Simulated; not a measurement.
An input for a plane-wave PAW code:

```yaml
crystal:
  lattice:
    - [4.6992985397, 0.0, 0.0]
    - [0.0, 4.6992985397, 0.0]
    - [0.0, 0.0, 4.6992985397]
  atoms:
    - { symbol: Na, position: [0.5, 0.0, 0.0] }
    - { symbol: Na, position: [0.0, 0.5, 0.0] }
    - { symbol: Na, position: [0.0, 0.0, 0.5042559543] }
    - { symbol: "N", position: [0.0, 0.0, 0.0] }
basis:
  ecutwfc: 420
  ecutrho_ratio: 4
kpoints:
  mp_grid: { grid: [8, 8, 8] }
hamiltonian:
  xc: pbesol
scf:
  occupations: { method: gaussian, width: 0.05 }
output:
  forces: true
  stress: true
  eigenvalues: true
```

Launched as:
```sh
dft run input.yaml --threads 4 --pin off --max-ram 4096MiB --backend cpu --events-out ev --progress --plain --runs-dir out
```

The chain of runs began from a measured cell (COD), expanded in volume.

What the program printed, in part:

```
Pseudopotentials: kind: paw
Pseudopotential: Na, paw, valence charge 9, recommended cutoff 420 eV (normal), Na.paw
Pseudopotential: N, paw, valence charge 5, recommended cutoff 420 eV (normal), N.paw
Crystal: 4 atoms, lattice volume = 103.777 Å³
Basis set: ecut = 420 eV, 2007 PW (Γ), exchange–correlation on 64×64×64 points (8 copies of the dense FFT grid, shifted against one another)
Bands: 20, of which v1, the nominal top of the filled ones, is band 16 counted from 1 (15 counted from 0)
Symmetry: 8 space group operations
Space group: P4mm (ITA 99), of the structure as read, at distance tolerance 4.7e-5 Å
k-points: 75 of 512 (time reversal used)
Initial density: superposition of atomic densities (neutral atoms: chi_scale 0, normalization atom), corrected by the library's trained network
Initial wavefunctions: pseudopotential atomic-orbital guess
Functional: x = pbesol(κ = 0.804, μ = 0.12346), c = pbesol(β = 0.046)
```

SCF trace (energy estimate counted from the last row):
```
iteration   ΔE (eV)  density residual (eV)
        1    -0.036                2.67e-1
        2    -0.031                2.39e-1
        3   2.0e-04                1.29e-3
        4  -8.9e-05                1.16e-4
        5  -7.9e-05                6.53e-6
        6   1.0e-06                4.97e-7
        7     0.000                1.39e-7
        8     0.000                2.33e-9
```

```
SCF 1 converged in 8 iterations: F = -4805.168273 eV  dr2 = 2.33e-9
SCF converged after 8 iterations
Free energy (F): -4805.168273 eV
E sigma→0 (E₀):  -4805.167768 eV
Entropy (-TS):   -0.001010 eV (-0.253 meV/atom)
Fermi energy:    1.538938 eV
--- Forces (eV/Å), atoms counted from 1 ---
  atom   1  Na     0.00000000     0.00000000     0.01807543
  atom   2  Na     0.00000000     0.00000000     0.01807543
  atom   3  Na     0.00000000     0.00000000    -0.11479419
  atom   4  N      0.00000000     0.00000000     0.07865796
--- Stress (GPa, compression-positive) ---
       -0.000992       0.000000       0.000000
        0.000000      -0.000992       0.000000
        0.000000       0.000000       0.012859
  P = ⅓ Tr σ = 0.0036 GPa (0.036 kbar)
```

In short (PBEsol): pressure 0.0 GPa, gap on the mesh zero (metallic), largest force component 0.115 eV/Å.

Cost: of two timed runs behind this (PBEsol single point; inputs of 4 atoms), the shorter took 4 s of wall time and the longer 6 s, on 4 threads (processor not recorded). The program was a development build.
